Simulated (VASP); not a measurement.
# GaP: single point with AM05

Crystal: GaP.

```xyz
2
Lattice="0.0000 2.7252 2.7252 2.7252 0.0000 2.7252 2.7252 2.7252 0.0000" Properties=species:S:1:pos:R:3 pbc="T T T"
Ga    0.0143   -0.0239   -0.0347
P     4.1078    4.1164    4.0445
```

The cell isn't the ideal one: atoms moved at random, drawn with an rms of 0.05 Å.

```yaml
Program: VASP 6.6.1
Task: single point
Functional: AM05
Potentials_or_basis: VASP PAW PBE potentials, release 64 (Ga_d, P)
Cutoff: 520 eV
k_mesh: 8 × 8 × 8
Occupations: fermi-dirac, width 0.1 eV
Spin: no spin polarisation
```

```
Pressure               : -0.2 GPa
Largest force          : 0.519 eV/Å
Band gap on the k mesh : 1.38 eV, indirect (least direct gap 1.67 eV)
```

Forces in eV/Å, atoms in the order of the input:
```
Ga   0.042  0.512 -0.076
P   -0.042 -0.512  0.076
```

Stress tensor (GPa, compression positive):
```
-0.16 -0.22  1.50
-0.22 -0.27  0.12
 1.50  0.12 -0.16
```

Levels at points of the mesh, in eV from the valence-band top:
| k point | band 5 | band 6 | band 7 | band 8 | band 9 | band 10 | band 11 | band 12 | band 13 |
| --- | --- | --- | --- | --- | --- | --- | --- | --- | --- |
| (0.00, 0.00, 0.00) | -14.64 | -12.65 | -0.32 | -0.16 | 0.00 | 1.67 | 3.60 | 3.68 | 3.78 |
| (0.50, 0.00, 0.00) | -14.64 | -10.60 | -6.74 | -1.43 | -1.16 | 1.45 | 4.31 | 4.67 | 8.05 |
| (0.00, 0.50, 0.00) | -14.64 | -10.53 | -6.94 | -1.38 | -1.16 | 1.55 | 4.41 | 4.73 | 8.13 |
| (0.00, 0.00, 0.50) | -14.64 | -10.62 | -6.68 | -1.40 | -1.20 | 1.42 | 4.33 | 4.60 | 8.03 |
| (0.50, 0.50, 0.50) | -14.64 | -10.53 | -6.93 | -1.39 | -1.15 | 1.54 | 4.40 | 4.73 | 8.12 |
| (0.50, 0.50, 0.00) | -14.62 | -9.66 | -6.95 | -2.87 | -2.84 | 1.45 | 1.62 | 10.40 | 10.49 |
| (0.00, 0.50, 0.50) | -14.62 | -9.66 | -6.95 | -2.86 | -2.85 | 1.45 | 1.62 | 10.41 | 10.43 |
| (0.50, 0.00, 0.50) | -14.62 | -9.66 | -6.93 | -2.93 | -2.79 | 1.38 | 1.69 | 10.36 | 10.99 |

Run time: 3.3 min on 1 thread of Intel(R) Xeon(R) Platinum 8488C (Sapphire Rapids), on a shared host, peak memory 0.27 GiB.

Caveat: the PAW data sets were made with another functional, which shifts forces and pressure a little. A k mesh can miss the band edges.
